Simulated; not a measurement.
O-17 NMR of the central transition in PdSe₂O₅

Cell: a computed structure from the Materials Project (it need not be an observed phase), atoms as given.

Space group C2/c (No. 15); a = 12.2748, b = 5.6874, c = 7.1467 Å, β = 106.89°.

| site | Wyckoff | site symmetry | x | y | z |
| --- | --- | --- | --- | --- | --- |
| Pd | 4a | -1 | 0.0000 | 0.0000 | 0.5000 |
| Se | 8f | 1 | 0.3621 | 0.0952 | 0.6831 |
| O7 | 8f | 1 | 0.3723 | 0.7269 | 0.3765 |
| O11 | 4e | 2 | 0.5000 | 0.0438 | 0.2500 |
| O13 | 8f | 1 | 0.3724 | 0.2719 | 0.4973 |

One atom of each set is listed; the run and its k-mesh use a cell of 16 atoms with edges of 6.76, 6.76, 7.15 Å.

Computed with an electronic-structure code: DFT, PBEsol, plane waves and PAW, scalar-relativistic, 420 eV cutoff, Γ-centred 4×4×3 k-points, Fermi–Dirac smearing 0.02 eV.

O-17 has I = 5/2 and Q = -25.58 mb (Pyykkö 2018); at 9.4 T its Larmor frequency is ν₀ = 54.3 MHz. Only the quadrupole interaction is simulated: positions count from each site's isotropic chemical shift, and shift anisotropy, dipolar and J coupling are left out.

Task: Give C_Q, η, the quadrupolar product P_Q = |C_Q|(1 + η²/3)^½, the second-order isotropic shift and the breadth of the pattern (static powder) for each O site.

Result: 

```tsv
site	first shell	C_Q (MHz)	η	P_Q (MHz)	δ_QIS (ppm)	breadth (kHz)
O7	1 Se at 1.69 Å, 1 Pd at 2.02 Å, angle 127°	-8.11	0.58	8.56	-149	57.8
O11	2 Se at 1.80 Å, angle 128°; also 2 Pd at 3.15 Å	-10.0	0.66	10.7	-234	92.4
O13	1 Se at 1.70 Å, 1 Pd at 2.03 Å, angle 127°	-8.05	0.63	8.56	-149	58.5
```

δ_QIS = −(ν_Q²/30ν₀²)[I(I+1) − 3/4](1 + η²/3) × 10⁶ ppm with ν_Q = 3|C_Q|/[2I(2I−1)]; it falls as 1/B₀² in ppm, and the breadth as 1/B₀ in kHz.

At O7 and O13 V_zz points along the shorter of its two bonds, to Se (within 12°) in each case. At O11 V_zz runs parallel to the line that joins its two neighbours (within 1°).

The largest force is 0.4 eV/Å, so the atoms aren't at the calculated equilibrium and relaxing them would move these values. Without spin–orbit coupling (the program notes it for Pd) the gradients can shift by some per cent, and by up to a factor of two, as the program warns.

Hardware: 1 thread of Arm Neoverse V1 (aarch64; 8 cores open to the job, memory cap 2.5 GiB, no GPU), a shared host with a load of 0.7 a core. Wall time 40 s, CPU time 40 s, peak memory 0.71 GiB.
